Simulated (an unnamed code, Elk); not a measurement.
unnamed-code LAPW against Elk on YTe

```yaml
crystal:
  lattice:
    - [0.00000, 3.04750, 3.04750]
    - [3.04750, 0.00000, 3.04750]
    - [3.04750, 3.04750, 0.00000]
  atoms:
    - { symbol: Y, position: [0.00000, 0.00000, 0.00000] }
    - { symbol: Te, position: [0.50000, 0.50000, 0.50000] }
```

Atom numbers follow the list: Y1, Te2.

Conventional cell: a = 6.095 Å, b = 6.095 Å, c = 6.095 Å, α = 90.00°, β = 90.00°, γ = 90.00°. Y (atom 1) is surrounded by 6 Te at 3.05 Å. Te (atom 2) is surrounded by 6 Y at 3.05 Å.

The cell is COD entry 9008769, as deposited and not checked against the literature; nothing was relaxed.

Spin polarisation is left out, and whether a magnetic state lies lower isn't shown here.

No spin–orbit coupling, which matters for the heavy atoms here.

All numbers are computed: DFT, PBE, all-electron LAPW, scalar-relativistic (unnamed code); DFT, PBE, all-electron APW+lo, Dirac cores, scalar-relativistic bands (Elk 11.2.3 with local patches).

For LAPW: a Γ-centred 12×12×12 k mesh, Fermi–Dirac smearing of 0.05 eV, basis error target 0.5 meV/atom, no spin polarisation. Elk uses a Γ-centred 8×8×8 k mesh, Fermi–Dirac smearing of 0.0544 eV, R·Kmax = 8 on the mean sphere radius, lmax = 10.

Levels are in eV from the Fermi level of each run, named by the unnamed code's filling and matched by band index.

```
                                         quantity  unnamed    Elk  difference
third level below zero at X (0.500, 0.000, 0.500)  -3.380  -3.357      +0.023
  highest filled level at X (0.500, 0.000, 0.500)  -1.943  -1.923      +0.020
    lowest empty level at X (0.500, 0.000, 0.500)   1.237   1.268      +0.031
     third empty level at X (0.500, 0.000, 0.500)   2.536   2.561      +0.025
third level below zero at W (0.500, 0.250, 0.750)  -4.691  -4.669      +0.022
  highest filled level at W (0.500, 0.250, 0.750)  -4.624  -4.602      +0.022
    lowest empty level at W (0.500, 0.250, 0.750)   0.777   0.801      +0.024
     third empty level at W (0.500, 0.250, 0.750)   1.468   1.492      +0.024
third level below zero at L (0.500, 0.500, 0.500)  -6.380  -6.359      +0.021
  highest filled level at L (0.500, 0.500, 0.500)  -4.197  -4.173      +0.024
    lowest empty level at L (0.500, 0.500, 0.500)   1.559   1.589      +0.030
     third empty level at L (0.500, 0.500, 0.500)   1.756   1.787      +0.031
```

**Question.** How closely do the listed levels (all under 8 eV) agree, and where least?

**Answer.** On average within 25 meV; the largest difference is 31 meV, for the third empty level at L (0.500, 0.500, 0.500). Mesh, smearing or basis can differ between the runs, so the differences give a measure of numerical error and don't rank the programs.

Wall-clock times with 2 atoms in the input: unnamed code, 41 s on one thread (processor not recorded). Some hosts were shared, so the times are rough. The unnamed code was a development build.
